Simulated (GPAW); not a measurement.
Runs of GPAW 26.7.0 on Mn3Si. Symmetry: Fm-3m, No. 225, cubic system. The conventional cell has a = 5.722 Å, b = 5.722 Å, c = 5.722 Å, α = 90.00°, β = 90.00°, γ = 90.00°. Mn (site symmetry -43m) has 4 Mn at 2.48 Å and 4 Si at 2.48 Å as nearest neighbours. Mn (site symmetry m-3m) is surrounded by 8 Mn at 2.48 Å. Si (site symmetry m-3m) is surrounded by 8 Mn at 2.48 Å. 

| task | cell | k mesh | optimizer | fmax | max steps | convergence | ranks | gap on the mesh (eV) | pressure (GPa) | moment (μB) |
| --- | --- | --- | --- | --- | --- | --- | --- | --- | --- | --- |
| relaxation of cell and atoms | relaxed | 6 × 6 × 6 | BFGS | 0.02 eV/Å | 60 | density=1e-05 forces=0.0001 | - | none | -0.1 | (a) |
| single point | atoms moved at random, drawn with an rms of 0.05 Å | 8 × 8 × 8 | - | - | - | - | 4 | none | -13.5 | 1.01 |
| single point | as given | 8 × 8 × 8 | - | - | - | - | - | none | (b) | 1.01 |
| band structure | as given | 7 × 7 × 7 | - | - | - | - | - | - | -14.4 | 1.02 |
| relaxation of cell and atoms | relaxed to 30 GPa | 6 × 6 × 6 | BFGS | 0.02 eV/Å | 60 | density=1e-05 forces=0.0001 | - | none | 30.0 | 1.71 |

Alike in all rows: level PBEsol; potentials or basis PAW data sets generated in the run's folder for this functional, pw; spin collinear, ferromagnetic start; cutoff (eV) 600; smearing fermi-dirac 0.05 eV.

Question: Fill in the values left out.

Answer: (a) 1.07; (b) -14.3.

Caveats: each step starts from the last one's moments, so a moment once lost doesn't come back (some runs); the real-space grid changes only in steps as the cell moves (some runs).

A gap of «none» marks a metal or a gap under the smearing width.

Wall-clock times with 4 atoms in the input: PBEsol band structure, 5.2 min on one thread; PBEsol cell relaxation (2 runs), 5.4 to 7 min each on one thread; PBEsol single point (2 runs), 4 to 11 min each on 1 to 4 threads or MPI ranks. They ran on various Arm Neoverse and Intel Xeon processors. The times give a sense of scale, and aren't a controlled comparison. The hosts were shared, so the times are rough.
